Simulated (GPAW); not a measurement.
# TaC (Fm-3m) in GPAW: further runs

One crystal, TaC, is run at these levels: mBEEF, PBEsol+D4; tasks: equation of state.

Everything below comes from runs of GPAW 26.7.0. Logs are shortened: lines on timing, memory, paths and dates and some standing lists are left out, and cuts for length are marked. The log counts tension as positive stress, the text compression.

**1. The structure**

It takes space group Fm-3m (No. 225, cubic). The conventional cell has a = 4.446 Å, b = 4.446 Å, c = 4.446 Å, α = 90.00°, β = 90.00°, γ = 90.00°. Around Ta (site symmetry m-3m) lie 6 C at 2.22 Å. Around C (site symmetry m-3m) lie 6 Ta at 2.22 Å.

**2. Equation of state, mBEEF**

run.py

```python
from ase import Atoms
from ase.eos import EquationOfState
from ase.io import Trajectory
from ase.units import GPa
from gpaw import GPAW, PW

atoms = Atoms(['Ta', 'C'],
              cell=[[0.0, 2.223, 2.223],
                    [2.223, 0.0, 2.223],
                    [2.223, 2.223, 0.0]],
              scaled_positions=[[0.0, 0.0, 0.0],
                                [0.5, 0.5, 0.5]],
              pbc=True)

traj = Trajectory('eos.traj', 'w')
volumes, energies = [], []
for x in [0.94, 0.96, 0.98, 1.0, 1.02, 1.04, 1.06]:
    a = atoms.copy()
    a.set_cell(atoms.cell * x**(1 / 3), scale_atoms=True)
    calc = GPAW(mode=PW(800),
                xc='mBEEF',
                kpts={'size': (8, 8, 8), 'gamma': True},
                occupations={'name': 'fermi-dirac', 'width': 0.05},
                nbands=19,
                convergence={'density': 1e-05, 'energy': 1e-05},
                maxiter=150,
                txt=f'eos-{x:.2f}.txt')
    a.calc = calc
    energies.append(a.get_potential_energy(force_consistent=True))
    volumes.append(a.get_volume())
    p = -a.get_stress()[:3].mean() / GPa
    calc.write(f'eos-{x:.2f}.gpw')
    traj.write(a)
    print(f'{x:.2f} {volumes[-1]:10.4f} A^3 {energies[-1]:14.6f} eV {p:9.3f} GPa', flush=True)

v0, e0, B = EquationOfState(volumes, energies, eos='birchmurnaghan').fit()
print(f'V0 = {v0:.4f} A^3, E0 = {e0:.6f} eV, B0 = {B / GPa:.2f} GPa')
```

Potentials or basis: GPAW PAW data sets (gpaw-data 1.2.1), pw.

Started as:

```
> OMP_NUM_THREADS=1 python run.py
```

Log:

```text
__  _  _
 | _ |_)|_||  |
 |__||  | ||/\| - 26.7.0

Input parameters:
  mode=PW(ecut=800.0),
  convergence={'density': 1e-05, 'energy': 1e-05},
  kpts=MonkhorstPack(size=(8, 8, 8), gamma=True),
  maxiter=150,
  nbands=19,
  occupations=Occupations(name='fermi-dirac', width=0.05),
  xc=XC(name='mBEEF')

Diagonalizing LCAO Hamiltonian
Converting LCAO to pw mode

              C

       Ta

Atoms  # Å, Bohr magnetons
|   | symbol |        x |        y |        z |    initial magnetic moments |
|---|--------|----------|----------|----------|-----------------------------|
| 0 |     Ta | 0.000000 | 0.000000 | 0.000000 | ( 0.0000,  0.0000,  0.0000) |
| 1 |      C | 2.177620 | 2.177620 | 2.177620 | ( 0.0000,  0.0000,  0.0000) |

Unit cell  # Å
| periodic |        x |        y |        z |  lengths |    angles |
|----------|----------|----------|----------|----------|-----------|
|      yes | 0.000000 | 2.177620 | 2.177620 | 3.079620 | 60.000000 |
|      yes | 2.177620 | 0.000000 | 2.177620 | 3.079620 | 60.000000 |
|      yes | 2.177620 | 2.177620 | 0.000000 | 3.079620 | 60.000000 |

Number of symmetries: 48
Symmetry operations  # r_c * U_cc + t_c -> r_c
|    | kind |            matrix            |
|----|------|------------------------------|
|  0 |  σ   |  1, 0, 0,  1, 0,-1,  1,-1, 0 |
|  1 |  C2  |  1, 0, 0,  1,-1, 0,  1, 0,-1 |
|  2 |  E   |  1, 0, 0,  0, 1, 0,  0, 0, 1 |
|  3 |  σ   |  1, 0, 0,  0, 0, 1,  0, 1, 0 |
|  4 |  C4  |  1, 0,-1,  1, 0, 0,  1,-1, 0 |
|  5 |  S6  |  1, 0,-1,  1,-1, 0,  1, 0, 0 |
|  6 |  σ   |  1, 0,-1,  0, 1,-1,  0, 0,-1 |
|  7 |  C3  |  1, 0,-1,  0, 0,-1,  0, 1,-1 |
|  8 |  S6  |  1,-1, 0,  1, 0, 0,  1, 0,-1 |
|  9 |  C4  |  1,-1, 0,  1, 0,-1,  1, 0, 0 |
| 10 |  C3  |  1,-1, 0,  0,-1, 1,  0,-1, 0 |
| 11 |  σ   |  1,-1, 0,  0,-1, 0,  0,-1, 1 |
| 12 |  σ   |  0, 1, 0,  1, 0, 0,  0, 0, 1 |
| 13 |  C4  |  0, 1, 0,  0, 1,-1, -1, 1, 0 |
| 14 |  C3  |  0, 1, 0,  0, 0, 1,  1, 0, 0 |
| 15 |  S6  |  0, 1, 0, -1, 1, 0,  0, 1,-1 |
| 16 |  C2  |  0, 1,-1,  1, 0,-1,  0, 0,-1 |
| 17 |  σ   |  0, 1,-1,  0, 1, 0, -1, 1, 0 |
| 18 |  S4  |  0, 1,-1,  0, 0,-1,  1, 0,-1 |
| 19 |  C4  |  0, 1,-1, -1, 1, 0,  0, 1, 0 |
| 20 |  C3  |  0, 0, 1,  1, 0, 0,  0, 1, 0 |
| 21 |  σ   |  0, 0, 1,  0, 1, 0,  1, 0, 0 |
| 22 |  S6  |  0, 0, 1,  0,-1, 1, -1, 0, 1 |
| 23 |  C4  |  0, 0, 1, -1, 0, 1,  0,-1, 1 |
| 24 |  S4  |  0, 0,-1,  1, 0,-1,  0, 1,-1 |
| 25 |  C3  |  0, 0,-1,  0, 1,-1,  1, 0,-1 |
| 26 |  C2  |  0, 0,-1,  0,-1, 0, -1, 0, 0 |
| 27 |  S6  |  0, 0,-1, -1, 0, 0,  0,-1, 0 |
| 28 |  S4  |  0,-1, 1,  1,-1, 0,  0,-1, 0 |
| 29 |  C4  |  0,-1, 1,  0, 0, 1, -1, 0, 1 |
| 30 |  C2  |  0,-1, 1,  0,-1, 0,  1,-1, 0 |
| 31 |  σ   |  0,-1, 1, -1, 0, 1,  0, 0, 1 |
| 32 |  C3  |  0,-1, 0,  1,-1, 0,  0,-1, 1 |
| 33 |  S6  |  0,-1, 0,  0, 0,-1, -1, 0, 0 |
| 34 |  S4  |  0,-1, 0,  0,-1, 1,  1,-1, 0 |
| 35 |  C2  |  0,-1, 0, -1, 0, 0,  0, 0,-1 |
| 36 |  C2  | -1, 1, 0,  0, 1, 0,  0, 1,-1 |
| 37 |  S6  | -1, 1, 0,  0, 1,-1,  0, 1, 0 |
| 38 |  S4  | -1, 1, 0, -1, 0, 1, -1, 0, 0 |
| 39 |  C3  | -1, 1, 0, -1, 0, 0, -1, 0, 1 |
| 40 |  S6  | -1, 0, 1,  0, 0, 1,  0,-1, 1 |
| 41 |  C2  | -1, 0, 1,  0,-1, 1,  0, 0, 1 |
| 42 |  C3  | -1, 0, 1, -1, 1, 0, -1, 0, 0 |
| 43 |  S4  | -1, 0, 1, -1, 0, 0, -1, 1, 0 |
| 44 |  C2  | -1, 0, 0,  0, 0,-1,  0,-1, 0 |
| 45 |  i   | -1, 0, 0,  0,-1, 0,  0, 0,-1 |
| 46 |  σ   | -1, 0, 0, -1, 1, 0, -1, 0, 1 |
| 47 |  C2  | -1, 0, 0, -1, 0, 1, -1, 1, 0 |

BZ-sampling:
  Number of BZ points: 512
  Number of IBZ points: 29

  Monkhorst-Pack size: [8, 8, 8]
  Monkhorst-Pack shift: [0.0625, 0.0625, 0.0625]

K-points  # in reciprocal-cell coordinates
|     |                                coordinates |     weight |
|-----|--------------------------------------------|------------|
|   0 | (  0.00000000,   0.00000000,   0.00000000) | 0.00195312 |
|   1 | (  0.12500000,   0.12500000,   0.00000000) | 0.01171875 |
|   2 | (  0.12500000,   0.12500000,   0.12500000) | 0.01562500 |
|   3 | (  0.25000000,   0.12500000,   0.12500000) | 0.02343750 |
|   4 | (  0.25000000,   0.25000000,   0.00000000) | 0.01171875 |
|   5 | (  0.25000000,   0.25000000,   0.12500000) | 0.04687500 |
|   6 | (  0.25000000,   0.25000000,   0.25000000) | 0.01562500 |
|   7 | (  0.37500000,   0.25000000,  -0.37500000) | 0.04687500 |
|   8 | (  0.37500000,   0.25000000,   0.12500000) | 0.04687500 |
|   9 | (  0.37500000,   0.25000000,   0.25000000) | 0.04687500 |
| ... |                                            |            |
|  28 | (  0.50000000,   0.50000000,   0.50000000) | 0.00781250 |

Plane wave coefficients: 1072
Cutoff: 800.0 eV

Spin-components: 1 (collinear spins)
Bands:           19
Projectors:      11
Spin-degeneracy: 2
Datatype:        complex128

Parallelization:
  kpt:    1
  domain: 1
  band:   1

Density:
  Valence electrons: 17.0
  Components: 1
  Grid points: [21 21 21]
  Charge: 0.0  # |e|

Potential:
  Grid points: [21 21 21]

species:
  Ta:
    name:    Tantalum
    Z:       73.0
    valence: 13
    core:    60
    charge:  0.0  # [|e|]
    compensation charges:
      type: gauss
      rc: 0.42  # [Å]
      lmax: 2
    cutoffs:
      filter: 2.36  # [Å]
      core: 3.45  # [Å]
    projectors
    | kind |    occ | energy [eV] | rcut [Å] |
    |------|--------|-------------|----------|
    |   5s |  2.000 |     -72.790 |    1.365 |
    |   6s |  2.000 |      -5.429 |    1.365 |
    |   5p |  6.000 |     -39.427 |    1.349 |
    |   6p |  0.000 |      -1.396 |    1.349 |
    |   5d |  3.000 |      -3.603 |    1.307 |
    |    d |        |      23.609 |    1.307 |

    Using partial waves for Ta as LCAO basis

  C:
    name:    Carbon
    Z:       6.0
    valence: 4
    core:    2
    charge:  0.0  # [|e|]
    compensation charges:
      type: gauss
      rc: 0.20  # [Å]
      lmax: 2
    cutoffs:
      filter: 1.14  # [Å]
      core: 1.14  # [Å]
    projectors
    | kind |    occ | energy [eV] | rcut [Å] |
    |------|--------|-------------|----------|
    |   2s |  2.000 |     -13.751 |    0.635 |
    |   2p |  2.000 |      -5.284 |    0.635 |
    |    s |        |      13.461 |    0.635 |
    |    p |        |      21.927 |    0.635 |
    |    d |        |       0.000 |    0.635 |

    Using partial waves for C as LCAO basis

Reference energy: -425200.069516  # eV

eigensolver:
  PPCG
  Converge bands: occupied
  niter=2

density mixing:
  MSR1-Mixer
  Pratt-step length: 0.05
  Maximum mixing coefficient: 0.75
  Old densities: 10
  SVD Regularization: 0.005
  Good broyden scale: 1.0
  Trust region scale: 1.0
  Backstep threshold: 4.0
  History deletion threshold: 6.0
  Fourier metric: weight=20.0, sigma=0.015

occupation numbers:
  Fermi-Dirac:
    width: 0.0500  # eV

poisson solver:
  ecut: 6400.0  # eV

xc functional:
  name: mBEEF with 2 nearest neighbor stencil

convergence criteria:
- Maximum integral of absolute [dens]ity change: 1e-05 electrons / valence electron
- Maximum [total energy] change in last 3 cyles: 1e-05 eV / valence electron
- Maximum integral of absolute [eigenst]ate change: 4e-08 eV^2 / valence electron
maximum number of iterations: 150

SCF iterations
|iter     | |      energy | eigst |  dens |
|---------|-|-------------|-------|-------|
|iter:   1| | -293.108108 | +0.11 |       |
|iter:   2| | -286.449244 | -1.07 | -0.89 |
|iter:   3| | -285.781182 | -1.73 | -1.00 |
|iter:   4| | -285.856857 | -1.75 | -1.30 |
|iter:   5| | -285.927413 | -2.48 | -1.82 |
|iter:   6| | -285.934828 | -3.30 | -2.18 |
|iter:   7| | -285.934897 | -5.08 | -3.02 |
|iter:   8| | -285.934920c| -5.49 | -3.40 |
|iter:   9| | -285.934922c| -7.08 | -4.20 |
|iter:  10| | -285.934922c| -8.31c| -4.66 |
|iter:  11| | -285.934922c| -8.85c| -5.65c|

Converged in 11 steps
Energy contributions relative to reference atoms: (reference = -425200.069516)

Energy contributions:
  Kinetic:          48.041597
  Coulomb:         -45.678104
  Zero:             -0.162244
  External:          0.000000
  Xc:             -288.132437
  Entropy:          -0.007468
  Spinorbit:         0.000000
  ----------------------------
  Free energy:    -285.938656
  Extrapolated:   -285.934922

dipole moment: (-15.553876, -15.553876, -15.553876)  # |e|*Ang

Fermi level: 14.950
Eigenvalues  # (at kpt = [0.000, 0.000, 0.000])
| band index |      eig [eV] | occ [0-2] |
|------------|---------------|-----------|
|          0 |       -54.620 |     2.000 |
|        ... |               |           |
|          3 |       -20.757 |     2.000 |
|          4 |        -1.556 |     2.000 |
|          5 |        13.230 |     2.000 |
|          6 |        13.230 |     2.000 |
|          7 |        13.230 |     2.000 |
|          8 |        14.162 |     2.000 |
|          9 |        14.162 |     2.000 |
|         10 |        14.162 |     2.000 |
|         11 |        15.349 |     0.001 |
|         12 |        15.349 |     0.001 |
|         13 |        22.403 |     0.000 |
|         14 |        25.466 |     0.000 |
|         15 |        40.636 |     0.000 |
|         16 |        40.636 |     0.000 |
|         17 |        40.636 |     0.000 |
|         18 |        44.109 |     0.000 |

No gap
No difference between direct/indirect transitions

Stress tensor  # eV/Ang^3
|         x |         y |         z |
|-----------|-----------|-----------|
| -0.129502 | -0.000000 | -0.000000 |
| -0.000000 | -0.129502 | -0.000000 |
| -0.000000 | -0.000000 | -0.129502 |

# Writing to eos-0.94.gpw (mode='')
```

It took 6.2 min on 1 thread of Arm Neoverse V1, shared host; peak memory 0.88 GiB.

What came out:

```yaml
Equilibrium_volume: "10.90 Å³/atom (rough: see the caveat)"
Bulk_modulus: 347 GPa (rough)
```

Energy against volume, from the lowest point:
```csv
volume (Å³/atom),energy (meV/atom)
10.326,35.36
10.546,12.59
10.766,1.16
10.985,0.00
11.205,8.06
11.425,24.42
11.645,48.26
```

Caveat: the PAW data sets were made with another functional, which shifts forces and pressure a little. The run has no spin-orbit coupling, so splittings on Ta are missing.

**3. Equation of state, PBEsol+D4**

run.py

```python
from ase.calculators.mixing import SumCalculator
from ase.eos import EquationOfState
from ase.io import Trajectory
from ase.spacegroup import crystal
from ase.units import GPa
from dftd4.ase import DFTD4
from gpaw import GPAW, PW, setup_paths

setup_paths.insert(0, '.')

# Ta 4a
# C 4b
atoms = crystal(['Ta', 'C'],
                basis=[[0.0, 0.0, 0.0],
                       [0.5, 0.0, 0.0]],
                spacegroup=225, setting=1,  # Fm-3m
                cellpar=[4.446, 4.446, 4.446, 90.0, 90.0, 90.0],
                primitive_cell=True)

traj = Trajectory('eos.traj', 'w')
volumes, energies = [], []
for x in [0.94, 0.96, 0.98, 1.0, 1.02, 1.04, 1.06]:
    a = atoms.copy()
    a.set_cell(atoms.cell * x**(1 / 3), scale_atoms=True)
    calc = GPAW(mode=PW(800),
                xc='PBEsol',
                kpts={'size': (8, 8, 8), 'gamma': True},
                occupations={'name': 'fermi-dirac', 'width': 0.05},
                nbands=19,
                convergence={'density': 1e-05, 'energy': 1e-05},
                maxiter=150,
                txt=f'eos-{x:.2f}.txt')
    a.calc = SumCalculator([calc, DFTD4(method='pbesol')])
    energies.append(a.get_potential_energy())
    volumes.append(a.get_volume())
    p = -a.get_stress()[:3].mean() / GPa
    calc.write(f'eos-{x:.2f}.gpw')
    traj.write(a)
    print(f'{x:.2f} {volumes[-1]:10.4f} A^3 {energies[-1]:14.6f} eV {p:9.3f} GPa', flush=True)

v0, e0, B = EquationOfState(volumes, energies, eos='birchmurnaghan').fit()
print(f'V0 = {v0:.4f} A^3, E0 = {e0:.6f} eV, B0 = {B / GPa:.2f} GPa')
```

Potentials or basis: PAW data sets generated in the run's folder for this functional, pw.

Started as:

```
> gpaw-setup -f PBEsol C Ta
> OMP_NUM_THREADS=1 python run.py
```

Log:

```text
__  _  _
 | _ |_)|_||  |
 |__||  | ||/\| - 26.7.0

Input parameters:
  mode=PW(ecut=800.0),
  convergence={'density': 1e-05, 'energy': 1e-05},
  kpts=MonkhorstPack(size=(8, 8, 8), gamma=True),
  maxiter=150,
  nbands=19,
  occupations=Occupations(name='fermi-dirac', width=0.05),
  xc=XC(name='PBEsol')

Diagonalizing LCAO Hamiltonian
Converting LCAO to pw mode

              C

       Ta

Atoms  # Å, Bohr magnetons
|   | symbol |        x |        y |        z |    initial magnetic moments |
|---|--------|----------|----------|----------|-----------------------------|
| 0 |     Ta | 0.000000 | 0.000000 | 0.000000 | ( 0.0000,  0.0000,  0.0000) |
| 1 |      C | 2.177620 | 2.177620 | 2.177620 | ( 0.0000,  0.0000,  0.0000) |

Unit cell  # Å
| periodic |        x |        y |        z |  lengths |    angles |
|----------|----------|----------|----------|----------|-----------|
|      yes | 0.000000 | 2.177620 | 2.177620 | 3.079620 | 60.000000 |
|      yes | 2.177620 | 0.000000 | 2.177620 | 3.079620 | 60.000000 |
[... 192 lines left out ...]
|iter:   4| |  -21.493696 | -3.52 | -1.74 |
|iter:   5| |  -21.501760 | -3.58 | -1.99 |
|iter:   6| |  -21.501760 | -5.89 | -3.24 |
|iter:   7| |  -21.501764c| -7.30 | -3.82 |
|iter:   8| |  -21.501764c| -8.22c| -4.43 |
|iter:   9| |  -21.501764c| -9.75c| -5.51c|

Converged in 9 steps
Energy contributions relative to reference atoms: (reference = -425069.102274)

Energy contributions:
  Kinetic:          31.768586
  Coulomb:         -30.471384
  Zero:             -0.169199
  External:          0.000000
  Xc:              -22.625981
  Entropy:          -0.007572
  Spinorbit:         0.000000
  ----------------------------
  Free energy:     -21.505550
  Extrapolated:    -21.501764

dipole moment: (-15.639319, -15.639319, -15.639319)  # |e|*Ang

Fermi level: 15.289
Eigenvalues  # (at kpt = [0.000, 0.000, 0.000])
| band index |      eig [eV] | occ [0-2] |
|------------|---------------|-----------|
|          0 |       -53.288 |     2.000 |
|        ... |               |           |
|          3 |       -19.749 |     2.000 |
|          4 |        -0.116 |     2.000 |
|          5 |        13.596 |     2.000 |
|          6 |        13.596 |     2.000 |
|          7 |        13.596 |     2.000 |
|          8 |        14.590 |     2.000 |
[... 8 lines left out ...]
|         17 |        40.356 |     0.000 |
|         18 |        43.104 |     0.000 |

No gap
No difference between direct/indirect transitions

Stress tensor  # eV/Ang^3
|         x |         y |         z |
|-----------|-----------|-----------|
| -0.143439 |  0.000000 |  0.000000 |
|  0.000000 | -0.143439 |  0.000000 |
|  0.000000 |  0.000000 | -0.143439 |

# Writing to eos-0.94.gpw (mode='')
```

eos-0.96.txt:

```text
SCF iterations
|iter     | |      energy | eigst |  dens |
|---------|-|-------------|-------|-------|
|iter:   1| |  -23.486185 | +0.07 |       |
|iter:   2| |  -22.926965 | -2.59 | -0.86 |
|iter:   3| |  -21.532184 | -1.52 | -0.93 |
|iter:   4| |  -21.545352 | -3.49 | -1.73 |
|iter:   5| |  -21.553132 | -3.55 | -1.98 |
[... 32 lines left out ...]
|          7 |        13.294 |     2.000 |
|          8 |        14.257 |     2.000 |
[... 8 lines left out ...]
|         17 |        39.570 |     0.000 |
|         18 |        42.237 |     0.000 |

No gap
No difference between direct/indirect transitions

Stress tensor  # eV/Ang^3
|         x |         y |         z |
|-----------|-----------|-----------|
| -0.088346 |  0.000000 |  0.000000 |
|  0.000000 | -0.088346 |  0.000000 |
|  0.000000 |  0.000000 | -0.088346 |

# Writing to eos-0.96.gpw (mode='')
```

Run time: 2 min. Hardware: 1 thread of Arm Neoverse V1, shared host; peak memory 0.26 GiB.

What came out:

* Equilibrium volume: 10.88 Å³/atom
* Bulk modulus: 349 GPa
* Pressure derivative of the bulk modulus: 4.2

Energy against volume, from the lowest point:
```csv
volume (Å³/atom),energy (meV/atom)
10.326,33.13
10.546,11.10
10.766,0.42
10.985,0.00
11.205,8.75
11.425,25.82
11.645,50.37
```

The run has no spin-orbit coupling, so splittings on Ta are missing.
